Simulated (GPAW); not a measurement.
ScF3:

```xyz
4
Lattice="4.0125 0.0000 0.0000 0.0000 4.0125 0.0000 0.0000 0.0000 4.0125" Properties=species:S:1:pos:R:3 pbc="T T T"
Sc    0.0000    0.0000    0.0000
F     0.0000    0.0000    2.0062
F     0.0000    2.0062    0.0000
F     2.0062    0.0000    0.0000
```

Program: GPAW 26.7.0. Alike in all runs: no spin polarisation; cell as given; cutoff (eV) 800; smearing fermi-dirac 0.05 eV.

Q: Order these runs on this cell by their band gap on the k mesh, lowest first.
A. level BEEF-vdW; potentials or basis GPAW PAW data sets (gpaw-data 1.2.1), pw; k mesh 6 × 6 × 6
B. level LDA; potentials or basis the program's PAW data sets (release 1.2.1) made for this functional, pw; k mesh 6 × 6 × 6
C. level r2SCAN; potentials or basis GPAW PAW data sets (gpaw-data 1.2.1), pw; k mesh 7 × 7 × 7; k mesh for the Wannier functions 4 × 4 × 4; wannier start scdm; wannier functional var; wannier space filled bands; wannier code ASE

A: B (6.20 eV), A (6.38 eV), C (7.09 eV).

Caveats: an odd mesh through Γ misses points on the zone boundary, where band edges often lie (some runs).

A k mesh can miss the band edges, odd and even meshes differently.

Runs at the PBE level aren't shown here.

Run times: 3 timed runs behind this (inputs of 4 atoms) took 2.5 to 3.8 min of wall time each, on one thread of Intel Xeon 6975P-C (Granite Rapids) or Intel Xeon at 2.7 GHz. For example: LDA band structure, 2.5 min; BEEF-vdW band structure, 2.9 min. Each time covers all that its run computed. The hosts were shared, so the times are rough.
